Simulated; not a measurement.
Runs of the program on Al2O3. The structure is trigonal, space group R3m (No. 160). Conventional cell: a = 3.002 Å, b = 3.002 Å, c = 17.300 Å, α = 90.00°, β = 90.00°, γ = 120.00°. Al (site symmetry 3m) is surrounded by 5 O at 1.73 to 1.96 Å. Al (site symmetry 3m) is surrounded by 6 O at 1.96 to 1.98 Å. O (site symmetry 3m) has 4 Al at 1.96 Å as nearest neighbours. Around O (site symmetry 3m) lie 4 Al at 1.92 to 1.98 Å. O (site symmetry 3m) has 3 Al at 1.73 Å as nearest neighbours. Measurements of this composition are mostly on another form, of space group No. 167.

```tsv
cell	target pressure (GPa)	gap on the mesh (eV)	pressure (GPa)
relaxed to 5 GPa	5	(a)	5.0
relaxed	0	4.07	0.0
relaxed to 20 GPa	20	4.73	20.0
relaxed to 30 GPa	30	(b)	30.0
relaxed to 2 GPa	2	4.14	2.0
relaxed to 10 GPa	10	4.42	10.0
```

Alike in all rows: task relaxation of cell and atoms; level PBEsol; potentials or basis built-in PAW; no spin polarisation; k mesh 10 × 10 × 10; cutoff (eV) 420; smearing fermi-dirac 0.05 eV.

Question: Estimate the missing entries.

Answer: (a) 4.25; (b) 5.00.

Caveats: the plane-wave basis is chosen anew once the cell has moved, so the energies of steps on either side of that aren't comparable; the PAW data sets come from PBE, with cores solved anew for the run's functional, which leaves a small shift of forces and pressure.

A k mesh can miss the band edges.

Run times: 6 timed runs behind this (PBEsol cell relaxation; inputs of 5 atoms) took 15 to 20 s of wall time each (median 17 s), on 2 threads of Intel Xeon 6975P-C (Granite Rapids). Launch command: `dft run input.yaml --threads 2 --pin off --max-ram 5632MiB --backend cpu --events-out ev --progress --plain --runs-dir out`. The hosts were shared, so the times are rough. The program was a development build.
